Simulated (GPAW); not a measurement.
Runs of GPAW 26.7.0 on Al2O3. It takes space group R-3 (No. 148, trigonal). Conventional cell: a = 4.798 Å, b = 4.798 Å, c = 13.388 Å, α = 90.00°, β = 90.00°, γ = 120.00°. Al (site symmetry 3) has 6 O at 1.83 to 2.00 Å as nearest neighbours. Around Al (site symmetry -3) lie 6 O at 1.92 Å. Around Al (site symmetry -3) lie 6 O at 1.91 Å. Around O (site symmetry 1) lie 4 Al at 1.83 to 2.00 Å. Measurements of this composition are mostly on another form, of space group No. 167.

| task | level | potentials or basis | k mesh | band path | band points | gap on the mesh (eV) | pressure (GPa) | V0 of scaled cells (Å³/atom) | B0 (GPa) | largest force (eV/Å) |
| --- | --- | --- | --- | --- | --- | --- | --- | --- | --- | --- |
| band structure | PBEsol | PAW data sets generated in the run's folder for this functional, pw | 5 × 5 × 5 | GLB1,BZGX,QFP1Z,LP | 100 | (c) | 5.3 | - | - | (d) |
| equation of state | LDA | the program's PAW data sets (release 1.2.1) made for this functional, pw | 5 × 5 × 5 | - | - | - | - | 8.85 | 244 | - |
| equation of state | PBEsol | PAW data sets generated in the run's folder for this functional, pw | 5 × 5 × 5 | - | - | - | - | (b) | 227 | - |
| band structure | LDA | the program's PAW data sets (release 1.2.1) made for this functional, pw | 5 × 5 × 5 | GLB1,BZGX,QFP1Z,LP | 100 | 5.99 | -1.4 | - | - | 0.08 |
| single point | TB-mBJ | GPAW PAW data sets for LDA (gpaw-data 1.2.1), pw | 6 × 6 × 6 | - | - | 8.16 | - | - | - | - |
| band structure | r2SCAN | GPAW PAW data sets (gpaw-data 1.2.1), pw | 5 × 5 × 5 | GLB1,BZGX,QFP1Z,LP | 100 | (a) | 3.0 | - | - | 0.10 |

Alike in all rows: no spin polarisation; cell as given; cutoff (eV) 800; smearing fermi-dirac 0.05 eV.

Problem. Estimate the missing entries.

Solution. (a) 6.98; (b) 9.10; (c) 5.97; (d) 0.25.

Caveats: the cell was scaled at fixed shape and fractional positions, which overstates the stiffness of a crystal with free parameters, most of all of layers and chains (some runs); the PAW data sets were made with another functional, which shifts forces and pressure a little (some runs); a model potential gives levels but no total energy (some runs).

A k mesh can miss the band edges.

Runs at the PBE level aren't shown here.

Wall time of the runs with 10 atoms in the input: LDA band structure, 12 min; PBEsol band structure, 12 min; LDA equation of state, 18 min; PBEsol equation of state, 19 min; TB-mBJ single point, 29 min; r2SCAN band structure, 37 min. They ran on one thread of Intel Xeon at 2.7 GHz. This isn't a like-for-like benchmark. The hosts were shared with other jobs, which can slow a run.
